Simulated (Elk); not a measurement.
**Magneto-optics of SmSb (Fm-3m)**

```
Sm Sb
1.0
     0.00000    3.13400    3.13400
     3.13400    0.00000    3.13400
     3.13400    3.13400    0.00000
Sm Sb
1 1
Direct
  0.50000 0.50000 0.50000
  0.00000 0.00000 0.00000
```

The source of the geometry is a structure as deposited in COD; atoms and cell stay fixed.

Functional, mesh and filling: LDA, 8×8×8 k mesh, Fermi–Dirac smearing of 0.03 eV. Elk is version 11.2.3 with local patches, all-electron APW+lo. Site moments are integrated in spheres about the atoms. Seed fields start moments on Sm1↑.

Spin–orbit coupling is on, with moments along z. The ground state is converged again, to looser thresholds, on a 12×12×12 mesh, where the moments are read and the optical conductivity of independent particles is summed with a Lorentzian width of 0.5 eV and a Drude term of the same width. θ + iε = −σxy/(σxx √(1 + 4πiσxx/ω)) for light along z, polarised along x, and the spin magnetisation along +z, which has the majority spins' angular momentum along −z.

Site moments (μB): Sm1 5.43, Sb2 -0.10. Cell moment 5.36 μB. Orbital moments in the spheres (μB, signed like the spin moments): Sm1 -2.200, Sb2 +0.008.

Question: Where is the Kerr rotation largest under 7 eV, and what does the spectrum look like?

Answer: -0.47° at 3.5 eV.
```csv
ħω (eV),rotation θ (°),ellipticity ε (°),Re σxx (10¹⁵ s⁻¹),ω Im σxy (10³⁰ s⁻²)
0.30,+0.100,-0.085,3.89,-0.019
0.50,+0.200,-0.077,3.35,-0.059
0.70,+0.286,+0.016,2.97,-0.098
0.90,+0.296,+0.153,2.74,-0.116
1.10,+0.232,+0.269,2.58,-0.110
1.30,+0.127,+0.336,2.43,-0.089
1.50,+0.015,+0.338,2.33,-0.062
1.70,-0.049,+0.295,2.29,-0.048
1.90,-0.068,+0.269,2.30,-0.048
2.10,-0.085,+0.274,2.32,-0.057
2.29,-0.122,+0.290,2.36,-0.065
2.49,-0.182,+0.299,2.41,-0.068
2.69,-0.252,+0.281,2.48,-0.060
2.89,-0.310,+0.247,2.58,-0.046
3.09,-0.373,+0.210,2.70,-0.026
3.29,-0.444,+0.135,2.87,+0.030
3.49,-0.474,+0.021,3.08,+0.130
3.69,-0.456,-0.084,3.29,+0.238
3.89,-0.415,-0.176,3.49,+0.345
4.09,-0.337,-0.257,3.67,+0.431
4.29,-0.230,-0.281,3.86,+0.440
4.49,-0.154,-0.251,4.05,+0.394
4.69,-0.122,-0.217,4.24,+0.361
4.89,-0.100,-0.196,4.44,+0.340
5.09,-0.091,-0.173,4.61,+0.321
5.29,-0.091,-0.172,4.74,+0.327
5.49,-0.066,-0.177,4.77,+0.291
5.69,-0.029,-0.152,4.71,+0.187
5.89,-0.020,-0.098,4.59,+0.109
6.09,-0.052,-0.049,4.45,+0.124
6.29,-0.110,-0.026,4.33,+0.212
6.49,-0.183,-0.036,4.25,+0.353
6.68,-0.260,-0.101,4.19,+0.527
6.88,-0.282,-0.230,4.15,+0.608
```

Elk makes no search for lower states. An unnamed-code run of the same cell ends with similar spin moments, but no second code checked the orbital moments or the optical spectrum, which moves with the basis, the empty states and the mesh. Without U a semilocal functional puts the f levels too near the Fermi level, which can change moments and the order of magnetic states; site and cell moments are spin moments. With open f shells a run can end in a state that isn't the lowest. Elk adds the coupling by second variation, which makes splittings of heavy p states low. The state reached may lie above the lowest one, so it isn't offered as the ground state. None of this fixes the real material's magnetic order: only patterns that fit the cell were computed, at zero temperature, with a functional that can overstate moments.

Run time: the Elk run behind this (2 atoms in its input) took 4 min on 2 threads of Arm Neoverse V2. Launch command: `OMP_NUM_THREADS=2 elk`. The host was shared with other jobs, which can slow a run.
